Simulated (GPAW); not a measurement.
Crystal: SiO2.

```
Si O
1.0
     5.06109    0.00000    0.00000
    -2.53054    4.38303    0.00000
     0.00000    0.00000    5.54050
Si O
3 6
Cartesian
  2.5305 0.0000 0.0000
  -1.2653 2.1915 3.6937
  1.2653 2.1915 1.8468
  1.5838 0.9144 0.9234
  3.4773 0.9144 4.6171
  2.5305 2.5542 2.7703
  0.9467 3.4686 0.9234
  -0.9467 3.4686 4.6171
  0.0000 1.8288 2.7703
```

The cell comes from a database or a generator and needn't be the stable form of this composition.

| Property | Result |
| --- | --- |
| Program | GPAW 26.7.0 |
| Task | relaxation of cell and atoms |
| Functional | PBEsol |
| Potentials or basis | PAW data sets generated in the run's folder for this functional |
| Cutoff | 800 eV |
| Basis | pw |
| k mesh | 4 × 4 × 3 |
| Occupations | fermi-dirac, width 0.05 eV |
| Spin | no spin polarisation |

At the start: pressure 5.8 GPa; volume 13.66 Å³/atom.

Question: Where does the relaxation end?

Answer: Over 6 steps the energy falls by 8.3 meV/atom and the volume is 14.02 Å³/atom (+2.6 %); space group P6_222 (No. 180, to 0.05 Å).

The path:
```csv
step,energy change (eV),largest force (eV/Å),pressure (GPa),volume (Å³)
1,0.0000,0.3516,5.83,122.90
2,-0.0197,0.2810,5.03,123.20
3,-0.0655,0.0659,1.14,124.71
4,-0.0663,0.0673,1.03,124.81
5,-0.0745,0.0267,-0.11,126.09
6,-0.0747,0.0065,-0.05,126.15
```

Final structure:
```xyz
9
Lattice="5.1045 0.0000 0.0000 -2.5523 4.4206 0.0000 0.0000 0.0000 5.5904" Properties=species:S:1:pos:R:3 pbc="T T T"
Si    2.5523    0.0000    0.0000
Si   -1.2761    2.2103    3.7270
Si    1.2761    2.2103    1.8634
O     1.5848    0.9150    0.9318
O     3.5197    0.9150    4.6586
O     2.5523    2.5908    2.7952
O     0.9675    3.5056    0.9318
O    -0.9675    3.5056    4.6586
O     0.0000    1.8299    2.7952
```

Caveat: the k mesh is coarse; the real-space grid changes only in steps as the cell moves.

The PBEsol cell relaxation behind this (9 atoms in its input) took 9.1 min on one thread of Arm Neoverse V1. The host was shared with other jobs.
